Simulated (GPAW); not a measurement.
# Zn (P6_3/mmc) in GPAW: notebook

One crystal, Zn, is run at these levels: PBE, LDA; tasks: band structure, equation of state.

All numbers are computed with GPAW 26.7.0; they aren't measurements. Logs are shortened: lines on timing, memory, paths and dates and some standing lists are left out, and cuts for length are marked. The log counts tension as positive stress, the text compression.

## Step 1: The structure

Symmetry: P6_3/mmc, No. 194, hexagonal system. Conventional cell: a = 2.670 Å, b = 2.670 Å, c = 4.966 Å, α = 90.00°, β = 90.00°, γ = 120.00°. Around Zn (site symmetry -6m2) lie 12 Zn at 2.67 to 2.92 Å.

## Step 2: Band structure, PBE

The input, run.py:

```python
from ase import Atoms
from ase.dft.bandgap import bandgap
from ase.io import write
from ase.units import GPa
from gpaw import GPAW, PW

atoms = Atoms(['Zn', 'Zn'],
              cell=[[2.67, 0.0, 0.0],
                    [-1.335, 2.3122878281, 0.0],
                    [0.0, 0.0, 4.966]],
              scaled_positions=[[0.6666666667, 0.3333333333, 0.75],
                                [0.3333333333, 0.6666666667, 0.25]],
              pbc=True)

calc = GPAW(mode=PW(600),
            xc='PBE',
            kpts={'size': (8, 8, 4), 'gamma': True},
            occupations={'name': 'fermi-dirac', 'width': 0.05},
            nbands=21,
            convergence={'density': 1e-05, 'energy': 1e-05},
            maxiter=150,
            txt='gpaw.txt')
atoms.calc = calc
energy = atoms.get_potential_energy()
forces = atoms.get_forces()
stress = atoms.get_stress()
calc.write('gs.gpw')
write('result.traj', atoms)
print(f'Energy: {energy:.6f} eV')
print('Forces (eV/A):')
print(forces.round(4))
print('Stress (GPa):', (stress / GPa).round(3))
print('Fermi level:', round(calc.get_fermi_level(), 4), 'eV')
print(f'Gap: {bandgap(calc)[0]:.4f} eV, direct: {bandgap(calc, direct=True)[0]:.4f} eV')

path = atoms.cell.bandpath('GMKGALHA,LM,KH', npoints=80, eps=1e-4)
bs_calc = calc.fixed_density(kpts=path, symmetry='off', nbands=32,
                             convergence={'bands': 'CBM+6.0', 'eigenstates': 1e-6}, txt='bands.txt')
bs = bs_calc.band_structure()
bs.write('bs.json')
print(f'Gap on the path: {bandgap(bs_calc)[0]:.4f} eV')
```

Potentials or basis: GPAW PAW data sets (gpaw-data 1.2.1), pw.

Command:

```console
$ OMP_NUM_THREADS=1 python run.py
```

gpaw.txt:

```text
__  _  _
 | _ |_)|_||  |
 |__||  | ||/\| - 26.7.0

Input parameters:
  mode=PW(ecut=600.0),
  convergence={'density': 1e-05, 'energy': 1e-05},
  kpts=MonkhorstPack(size=(8, 8, 4), gamma=True),
  maxiter=150,
  nbands=21,
  occupations=Occupations(name='fermi-dirac', width=0.05),
  xc=XC(name='PBE')

Diagonalizing LCAO Hamiltonian
Converting LCAO to pw mode

          Zn

        Zn

Atoms  # Å, Bohr magnetons
|   | symbol |         x |        y |        z |    initial magnetic moments |
|---|--------|-----------|----------|----------|-----------------------------|
| 0 |     Zn |  1.335000 | 0.770763 | 3.724500 | ( 0.0000,  0.0000,  0.0000) |
| 1 |     Zn | -0.000000 | 1.541525 | 1.241500 | ( 0.0000,  0.0000,  0.0000) |

Unit cell  # Å
| periodic |         x |        y |        z |  lengths |     angles |
|----------|-----------|----------|----------|----------|------------|
|      yes |  2.670000 | 0.000000 | 0.000000 | 2.670000 |  90.000000 |
|      yes | -1.335000 | 2.312288 | 0.000000 | 2.670000 |  90.000000 |
|      yes |  0.000000 | 0.000000 | 4.966000 | 4.966000 | 120.000000 |

Number of symmetries: 12
Symmetry operations  # r_c * U_cc + t_c -> r_c
|    | kind |            matrix            |
|----|------|------------------------------|
|  0 |  σ   |  1, 1, 0,  0,-1, 0,  0, 0, 1 |
|  1 |  S6  |  1, 1, 0, -1, 0, 0,  0, 0,-1 |
|  2 |  E   |  1, 0, 0,  0, 1, 0,  0, 0, 1 |
|  3 |  C2  |  1, 0, 0, -1,-1, 0,  0, 0,-1 |
|  4 |  C2  |  0, 1, 0,  1, 0, 0,  0, 0,-1 |
|  5 |  C3  |  0, 1, 0, -1,-1, 0,  0, 0, 1 |
|  6 |  S6  |  0,-1, 0,  1, 1, 0,  0, 0,-1 |
|  7 |  σ   |  0,-1, 0, -1, 0, 0,  0, 0, 1 |
|  8 |  σ   | -1, 0, 0,  1, 1, 0,  0, 0, 1 |
|  9 |  i   | -1, 0, 0,  0,-1, 0,  0, 0,-1 |
| 10 |  C3  | -1,-1, 0,  1, 0, 0,  0, 0, 1 |
| 11 |  C2  | -1,-1, 0,  0, 1, 0,  0, 0,-1 |

BZ-sampling:
  Number of BZ points: 256
  Number of IBZ points: 35

  Monkhorst-Pack size: [8, 8, 4]
  Monkhorst-Pack shift: [0.0625, 0.0625, 0.125]

K-points  # in reciprocal-cell coordinates
|     |                                coordinates |     weight |
|-----|--------------------------------------------|------------|
|   0 | (  0.00000000,   0.00000000,   0.00000000) | 0.00390625 |
|   1 | (  0.00000000,   0.00000000,   0.25000000) | 0.00781250 |
|   2 | (  0.00000000,   0.00000000,   0.50000000) | 0.00390625 |
|   3 | (  0.12500000,   0.00000000,  -0.25000000) | 0.02343750 |
|   4 | (  0.12500000,   0.00000000,   0.00000000) | 0.02343750 |
|   5 | (  0.12500000,   0.00000000,   0.25000000) | 0.02343750 |
|   6 | (  0.12500000,   0.00000000,   0.50000000) | 0.02343750 |
|   7 | (  0.25000000,  -0.12500000,   0.00000000) | 0.02343750 |
|   8 | (  0.25000000,  -0.12500000,   0.25000000) | 0.04687500 |
|   9 | (  0.25000000,  -0.12500000,   0.50000000) | 0.02343750 |
| ... |                                            |            |
|  34 | (  0.50000000,   0.50000000,   0.50000000) | 0.01171875 |

Plane wave coefficients: 1051
Cutoff: 600.0 eV

Spin-components: 1 (collinear spins)
Bands:           21
Projectors:      12
Spin-degeneracy: 2
Datatype:        complex128

Parallelization:
  kpt:    1
  domain: 1
  band:   1

Density:
  Valence electrons: 24.0
  Components: 1
  Grid points: [16 16 30]
  Charge: 0.0  # |e|

Potential:
  Grid points: [16 16 30]

species:
  Zn:
    name:    Zinc
    Z:       30.0
    valence: 12
    core:    18
    charge:  0.0  # [|e|]
    compensation charges:
      type: gauss
      rc: 0.37  # [Å]
      lmax: 2
    cutoffs:
      filter: 2.14  # [Å]
      core: 2.28  # [Å]
    projectors
    | kind |    occ | energy [eV] | rcut [Å] |
    |------|--------|-------------|----------|
    |   4s |  2.000 |      -5.977 |    1.286 |
    |   4p |  0.000 |      -1.117 |    1.270 |
    |   3d | 10.000 |     -10.142 |    1.180 |
    |    s |        |      21.234 |    1.286 |
    |    p |        |      26.095 |    1.270 |
    |    d |        |      17.070 |    1.180 |

    Using partial waves for Zn as LCAO basis

Reference energy: -97722.653306  # eV

eigensolver:
  PPCG
  Converge bands: occupied
  niter=2

density mixing:
  MSR1-Mixer
  Pratt-step length: 0.05
  Maximum mixing coefficient: 0.75
  Old densities: 10
  SVD Regularization: 0.005
  Good broyden scale: 1.0
  Trust region scale: 1.0
  Backstep threshold: 4.0
  History deletion threshold: 6.0
  Fourier metric: weight=20.0, sigma=0.015

occupation numbers:
  Fermi-Dirac:
    width: 0.0500  # eV

poisson solver:
  ecut: 4800.0  # eV

xc functional:
  name: PBE with 2 nearest neighbor stencil

convergence criteria:
- Maximum integral of absolute [dens]ity change: 1e-05 electrons / valence electron
- Maximum [total energy] change in last 3 cyles: 1e-05 eV / valence electron
- Maximum integral of absolute [eigenst]ate change: 4e-08 eV^2 / valence electron
maximum number of iterations: 150

SCF iterations
|iter     | |      energy | eigst |  dens |
|---------|-|-------------|-------|-------|
|iter:   1| |   -2.510108 | +0.21 |       |
|iter:   2| |   -2.461233 | -2.68 | -1.40 |
|iter:   3| |   -2.347303 | -1.74 | -1.45 |
|iter:   4| |   -2.352386 | -3.08 | -1.90 |
|iter:   5| |   -2.353515 | -3.12 | -2.26 |
|iter:   6| |   -2.353592 | -4.85 | -3.54 |
|iter:   7| |   -2.353610c| -5.62 | -3.76 |
|iter:   8| |   -2.353611c| -7.14 | -4.39 |
|iter:   9| |   -2.353610c| -7.72c| -4.79 |
|iter:  10| |   -2.353610c| -8.20c| -5.84c|

Converged in 10 steps
Energy contributions relative to reference atoms: (reference = -97722.653306)

Energy contributions:
  Kinetic:          -3.426181
  Coulomb:           6.472169
  Zero:             -0.052327
  External:          0.000000
  Xc:               -5.345004
  Entropy:          -0.004536
  Spinorbit:         0.000000
  ----------------------------
  Free energy:      -2.355878
  Extrapolated:     -2.353610

dipole moment: (-0.000000, -0.000000, -0.000000)  # |e|*Ang

Fermi level: 6.479
Eigenvalues  # (at kpt = [0.000, 0.000, 0.000])
| band index |      eig [eV] | occ [0-2] |
|------------|---------------|-----------|
|          0 |        -3.746 |     2.000 |
|        ... |               |           |
|          5 |        -0.984 |     2.000 |
|          6 |        -0.984 |     2.000 |
|          7 |        -0.674 |     2.000 |
|          8 |        -0.674 |     2.000 |
|          9 |        -0.471 |     2.000 |
|         10 |        -0.471 |     2.000 |
[... 8 lines left out ...]
|         19 |        25.591 |     0.000 |
|         20 |        26.783 |     0.000 |

No gap
No difference between direct/indirect transitions

Forces  # eV/Ang
|        x |        y |        z |
|----------|----------|----------|
|  0.00000 | -0.00000 | -0.00012 |  # Zn   0
| -0.00000 |  0.00000 |  0.00012 |  # Zn   1

Stress tensor  # eV/Ang^3
|         x |         y |         z |
|-----------|-----------|-----------|
| -0.002133 | -0.000000 |  0.000000 |
| -0.000000 | -0.002133 | -0.000000 |
|  0.000000 | -0.000000 |  0.020341 |

# Writing to gs.gpw (mode='')
```

Run time: 27 s. Hardware: 1 thread of Arm Neoverse V2, shared host; peak memory 0.22 GiB.

Results:

```yaml
Free_energy: -2.3559 eV
Pressure: -0.9 GPa
Band_gap_along_the_path: none (metal or under the smearing width)
```

Levels at the corners of the path, in eV from the Fermi level:
| point | band 9 | band 10 | band 11 | band 12 | band 13 | band 14 | band 15 | band 16 |
| --- | --- | --- | --- | --- | --- | --- | --- | --- |
| Γ | -7.15 | -6.95 | -6.95 | -3.51 | -2.95 | 13.53 | 17.06 | 17.41 |
| M | -6.76 | -6.74 | -2.70 | -2.04 | 2.70 | 3.61 | 4.14 | 5.75 |
| K | -7.04 | -7.04 | 0.12 | 0.12 | 0.26 | 5.04 | 6.14 | 6.14 |
| Γ | -7.15 | -6.95 | -6.95 | -3.51 | -2.95 | 13.53 | 17.06 | 17.41 |
| A | -7.03 | -7.03 | -7.03 | -7.03 | 4.62 | 4.62 | 18.69 | 18.69 |
| L | -6.75 | -6.75 | -1.73 | -1.73 | 0.21 | 0.21 | 10.12 | 10.12 |
| H | -6.96 | -6.96 | 1.06 | 1.06 | 1.91 | 1.91 | 2.23 | 2.23 |
| A | -7.03 | -7.03 | -7.03 | -7.03 | 4.62 | 4.62 | 18.69 | 18.69 |
| L | -6.75 | -6.75 | -1.73 | -1.73 | 0.21 | 0.21 | 10.12 | 10.12 |
| M | -6.76 | -6.74 | -2.70 | -2.04 | 2.70 | 3.61 | 4.14 | 5.75 |
| K | -7.04 | -7.04 | 0.12 | 0.12 | 0.26 | 5.04 | 6.14 | 6.14 |
| H | -6.96 | -6.96 | 1.06 | 1.06 | 1.91 | 1.91 | 2.23 | 2.23 |

## Step 3: Equation of state, LDA

The input, run.py:

```python
from ase.eos import EquationOfState
from ase.io import Trajectory, read
from ase.units import GPa
from gpaw import GPAW, PW, setup_paths

setup_paths.insert(0, '.')

atoms = read('Zn.xyz')

traj = Trajectory('eos.traj', 'w')
volumes, energies = [], []
for x in [0.94, 0.96, 0.98, 1.0, 1.02, 1.04, 1.06]:
    a = atoms.copy()
    a.set_cell(atoms.cell * x**(1 / 3), scale_atoms=True)
    calc = GPAW(mode=PW(600),
                xc='LDA',
                kpts={'size': (8, 8, 4), 'gamma': True},
                occupations={'name': 'fermi-dirac', 'width': 0.05},
                setups={'Zn': 'jth'},
                nbands=-9,
                convergence={'density': 1e-05, 'energy': 1e-05},
                maxiter=150,
                txt=f'eos-{x:.2f}.txt')
    a.calc = calc
    energies.append(a.get_potential_energy(force_consistent=True))
    volumes.append(a.get_volume())
    p = -a.get_stress()[:3].mean() / GPa
    calc.write(f'eos-{x:.2f}.gpw')
    traj.write(a)
    print(f'{x:.2f} {volumes[-1]:10.4f} A^3 {energies[-1]:14.6f} eV {p:9.3f} GPa', flush=True)

v0, e0, B = EquationOfState(volumes, energies, eos='birchmurnaghan').fit()
print(f'V0 = {v0:.4f} A^3, E0 = {e0:.6f} eV, B0 = {B / GPa:.2f} GPa')
```

The input, Zn.xyz:

```xyz
2
Lattice="2.6700000000 0.0000000000 0.0000000000 -1.3350000000 2.3122878281 0.0000000000 0.0000000000 0.0000000000 4.9660000000" Properties=species:S:1:pos:R:3 pbc="T T T"
Zn     1.3350000001      0.7707626093      3.7245000000
Zn    -0.0000000001      1.5415252188      1.2415000000
```

Potentials or basis: JTH PAW 2.0, LDA, pw.

Command:

```console
$ OMP_NUM_THREADS=1 python run.py
```

It took 68 s on 1 thread of Arm Neoverse V2, shared host; peak memory 0.2 GiB.

It converged, with:

```
Equilibrium volume                        : 13.64 Å³/atom (rough: see the caveat)
Bulk modulus at fixed shape and positions : 112 GPa (rough)
```

Energy against volume, from the lowest point:
```
volume (Å³/atom)  energy (meV/atom)
          14.410               0.00
          14.716              11.65
          15.023              25.97
          15.330              42.70
          15.636              61.39
          15.943              81.78
          16.249             103.48
```

Caveat: the minimum lies near or beyond the end of the volumes run; the program truncates these outside data sets; the cell was scaled at fixed shape and fractional positions, which overstates the stiffness of a crystal with free parameters, most of all of layers and chains.

## Step 4: Band structure, PBE

The input, run.py:

```python
from ase.dft.bandgap import bandgap
from ase.io import write
from ase.spacegroup import crystal
from gpaw import GPAW

# Zn 2c
atoms = crystal(['Zn'],
                basis=[[0.6666666667, 0.3333333333, 0.75]],
                spacegroup=194, setting=1,  # P6_3/mmc
                cellpar=[2.67, 2.67, 4.966, 90.0, 90.0, 120.0],
                primitive_cell=True)

calc = GPAW(mode='lcao',
            h=0.16,
            basis='dz(dzp)',
            xc='PBE',
            kpts={'size': (8, 8, 4), 'gamma': True},
            occupations={'name': 'fermi-dirac', 'width': 0.05},
            convergence={'density': 1e-05, 'energy': 1e-05},
            maxiter=150,
            txt='gpaw.txt')
atoms.calc = calc
energy = atoms.get_potential_energy()
forces = atoms.get_forces()
calc.write('gs.gpw')
write('result.traj', atoms)
print(f'Energy: {energy:.6f} eV')
print('Forces (eV/A):')
print(forces.round(4))
print('Fermi level:', round(calc.get_fermi_level(), 4), 'eV')
print(f'Gap: {bandgap(calc)[0]:.4f} eV, direct: {bandgap(calc, direct=True)[0]:.4f} eV')

path = atoms.cell.bandpath('GMKGALHA,LM,KH', npoints=60, eps=1e-4)
bs_calc = calc.fixed_density(kpts=path, symmetry='off', txt='bands.txt')
bs = bs_calc.band_structure()
bs.write('bs.json')
print(f'Gap on the path: {bandgap(bs_calc)[0]:.4f} eV')
```

Potentials or basis: GPAW PAW data sets (gpaw-data 1.2.1), lcao:dz(dzp).

Command:

```console
$ OMP_NUM_THREADS=1 python run.py
```

Run time: 4.7 min. Hardware: 1 thread of Arm Neoverse V2, shared host; peak memory 0.25 GiB.

These settings aren't checked as converged: the numbers below hold their error.

What came out:

```
Free energy             : -1.8109 eV
Band gap along the path : none (metal or under the smearing width)
```

Caveat: the real-space grid adds noise to forces; the basis of atomic orbitals isn't converged, which shifts pressures, moduli and gaps.
